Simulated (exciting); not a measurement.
# W (Im-3m) in exciting: notebook, part 3 of 3

exciting sodium. Earlier steps stand in the parts before.

## 5. Equation of state, BLYP, collinear spin, ferromagnetic start, 15.21 Å³/atom (volume scaled by 0.96)

input.xml

```xml
<input>
  <title>W</title>
  <structure speciespath="./" tshift="false">
    <crystal scale="1">
      <basevect>-2.949785640308 2.949785640308 2.949785640308</basevect>
      <basevect>2.949785640308 -2.949785640308 2.949785640308</basevect>
      <basevect>2.949785640308 2.949785640308 -2.949785640308</basevect>
    </crystal>
    <species speciesfile="W.xml" rmt="2.3">
      <atom coord="0.000000000000 0.000000000000 0.000000000000" bfcmt="0 0 -8"/>
    </species>
  </structure>
  <groundstate do="fromscratch" ngridk="8 8 8" rgkmax="9" gmaxvr="14" lmaxapw="10" lmaxmat="10" lmaxvr="7" stype="Fermi Dirac" swidth="0.00499791" nempty="20" ValenceRelativity="iora*" epsengy="1e-05" epspot="1e-05" maxscl="90" outputlevel="high">
    <libxc exchange="XC_GGA_X_B88" correlation="XC_GGA_C_LYP"/>
    <spin reducebf="0.5"/>
  </groundstate>
</input>
```

The run is started by

```bash
$ OMP_NUM_THREADS=1 exciting_smp
```

Hardware: 1 thread of Arm Neoverse V1, shared host.

The run converged. Its results:

```
Free energy                                       : -439927.3219 eV
Band gap on the k mesh                            : none (metal or under the smearing width)
Net moment                                        : 0.00 μB per cell
All electrons inside the program's atomic spheres : W 71.43 (radii W 2.3 bohr)
Density of states at the Fermi level              : 0.34 states/eV per cell
```

Caveat: the log's total energy holds no entropy term; the free energy is that total less TS from the occupations.

## 6. Equation of state, BLYP, collinear spin, ferromagnetic start, 15.53 Å³/atom (volume scaled by 0.98)

Edit input.xml of step 5 so:

```diff
@@ -4,5 +4,5 @@
     <crystal scale="1">
-      <basevect>-2.949785640308 2.949785640308 2.949785640308</basevect>
-      <basevect>2.949785640308 -2.949785640308 2.949785640308</basevect>
-      <basevect>2.949785640308 2.949785640308 -2.949785640308</basevect>
+      <basevect>-2.970129632412 2.970129632412 2.970129632412</basevect>
+      <basevect>2.970129632412 -2.970129632412 2.970129632412</basevect>
+      <basevect>2.970129632412 2.970129632412 -2.970129632412</basevect>
     </crystal>
```

Potentials or basis: all-electron LAPW+lo, shipped species files, valence relativity iora*.

The run is started by

```bash
$ OMP_NUM_THREADS=1 exciting_smp
```

It converged, with:

```yaml
Free_energy: -439927.3780 eV
Band_gap_on_the_k_mesh: none (metal or under the smearing width)
Net_moment: 0.00 μB per cell
All_electrons_inside_the_program's_atomic_spheres: W 71.39 (radii W 2.3 bohr)
Density_of_states_at_the_Fermi_level: 0.33 states/eV per cell
```

Caveat: the log's total energy holds no entropy term; the free energy is that total less TS from the occupations.

## 7. Equation of state, BLYP, collinear spin, ferromagnetic start, 15.85 Å³/atom

Edit input.xml of step 6 so:

```diff
@@ -4,5 +4,5 @@
     <crystal scale="1">
-      <basevect>-2.970129632412 2.970129632412 2.970129632412</basevect>
-      <basevect>2.970129632412 -2.970129632412 2.970129632412</basevect>
-      <basevect>2.970129632412 2.970129632412 -2.970129632412</basevect>
+      <basevect>-2.990198684671 2.990198684671 2.990198684671</basevect>
+      <basevect>2.990198684671 -2.990198684671 2.990198684671</basevect>
+      <basevect>2.990198684671 2.990198684671 -2.990198684671</basevect>
     </crystal>
```

The run is started by

```bash
$ OMP_NUM_THREADS=1 exciting_smp
```

Hardware: 1 thread of Arm Neoverse V1, shared host.

Results (log left out):

```yaml
Free_energy: -439927.4185 eV
Band_gap_on_the_k_mesh: none (metal or under the smearing width)
Net_moment: 0.00 μB per cell
All_electrons_inside_the_program's_atomic_spheres: W 71.35 (radii W 2.3 bohr)
Density_of_states_at_the_Fermi_level: 0.33 states/eV per cell
```

Caveat: the log's total energy holds no entropy term; the free energy is that total less TS from the occupations.

## 8. Equation of state, BLYP, collinear spin, ferromagnetic start, 16.16 Å³/atom (volume scaled by 1.02)

Edit input.xml of step 7 so:

```diff
@@ -4,5 +4,5 @@
     <crystal scale="1">
-      <basevect>-2.990198684671 2.990198684671 2.990198684671</basevect>
-      <basevect>2.990198684671 -2.990198684671 2.990198684671</basevect>
-      <basevect>2.990198684671 2.990198684671 -2.990198684671</basevect>
+      <basevect>-3.010001902164 3.010001902164 3.010001902164</basevect>
+      <basevect>3.010001902164 -3.010001902164 3.010001902164</basevect>
+      <basevect>3.010001902164 3.010001902164 -3.010001902164</basevect>
     </crystal>
```

The run is started by

```bash
$ OMP_NUM_THREADS=1 exciting_smp
```

Hardware: 1 thread of Arm Neoverse V1, shared host.

It converged, with:

* Free energy: -439927.4452 eV
* Band gap on the k mesh: none (metal or under the smearing width)
* Net moment: 0.00 μB per cell
* All electrons inside the program's atomic spheres: W 71.32 (radii W 2.3 bohr)
* Density of states at the Fermi level: 0.33 states/eV per cell

Caveat: the log's total energy holds no entropy term; the free energy is that total less TS from the occupations.

## 9. Equation of state, BLYP, collinear spin, ferromagnetic start, 16.48 Å³/atom (volume scaled by 1.04)

Edit input.xml of step 8 so:

```diff
@@ -4,5 +4,5 @@
     <crystal scale="1">
-      <basevect>-3.010001902164 3.010001902164 3.010001902164</basevect>
-      <basevect>3.010001902164 -3.010001902164 3.010001902164</basevect>
-      <basevect>3.010001902164 3.010001902164 -3.010001902164</basevect>
+      <basevect>-3.029547916594 3.029547916594 3.029547916594</basevect>
+      <basevect>3.029547916594 -3.029547916594 3.029547916594</basevect>
+      <basevect>3.029547916594 3.029547916594 -3.029547916594</basevect>
     </crystal>
```

Potentials or basis: all-electron LAPW+lo, shipped species files, valence relativity iora*.

The run is started by

```bash
$ OMP_NUM_THREADS=1 exciting_smp
```

The run converged. Its results:

| Item | Value |
| --- | --- |
| Free energy | -439927.4600 eV |
| Band gap on the k mesh | none (metal or under the smearing width) |
| Net moment | 0.00 μB per cell |
| All electrons inside the program's atomic spheres | W 71.29 (radii W 2.3 bohr) |
| Density of states at the Fermi level | 0.33 states/eV per cell |

Caveat: the log's total energy holds no entropy term; the free energy is that total less TS from the occupations.

## 10. Equation of state, BLYP, collinear spin, ferromagnetic start, 16.80 Å³/atom (volume scaled by 1.06)

Edit input.xml of step 9 so:

```diff
@@ -4,5 +4,5 @@
     <crystal scale="1">
-      <basevect>-3.029547916594 3.029547916594 3.029547916594</basevect>
-      <basevect>3.029547916594 -3.029547916594 3.029547916594</basevect>
-      <basevect>3.029547916594 3.029547916594 -3.029547916594</basevect>
+      <basevect>-3.048844920489 3.048844920489 3.048844920489</basevect>
+      <basevect>3.048844920489 -3.048844920489 3.048844920489</basevect>
+      <basevect>3.048844920489 3.048844920489 -3.048844920489</basevect>
     </crystal>
```

The run is started by

```bash
$ OMP_NUM_THREADS=1 exciting_smp
```

Hardware: 1 thread of Arm Neoverse V1, shared host.

The run converged. Its results:

* Free energy: -439927.4634 eV
* Band gap on the k mesh: none (metal or under the smearing width)
* Net moment: 0.00 μB per cell
* All electrons inside the program's atomic spheres: W 71.26 (radii W 2.3 bohr)
* Density of states at the Fermi level: 0.33 states/eV per cell

Caveat: the log's total energy holds no entropy term; the free energy is that total less TS from the occupations.

## 11. Equation of state, BLYP, collinear spin, ferromagnetic start

Potentials or basis: all-electron LAPW+lo, shipped species files, valence relativity iora*.

No new run: the results of the series are fitted here.

What came out:

| Property | Result |
| --- | --- |
| Equilibrium volume | 16.74 Å³/atom (rough: see the caveat) |
| Bulk modulus | 275 GPa (rough) |

Energy against volume, from the lowest point:
```tsv
volume (Å³/atom)	energy (meV/atom)
14.897	213.50
15.214	141.47
15.531	85.37
15.848	44.93
16.165	18.25
16.482	3.38
16.798	0.00
```

Caveat: the minimum lies near or beyond the end of the volumes run. The run has no spin-orbit coupling, so splittings on W are missing.
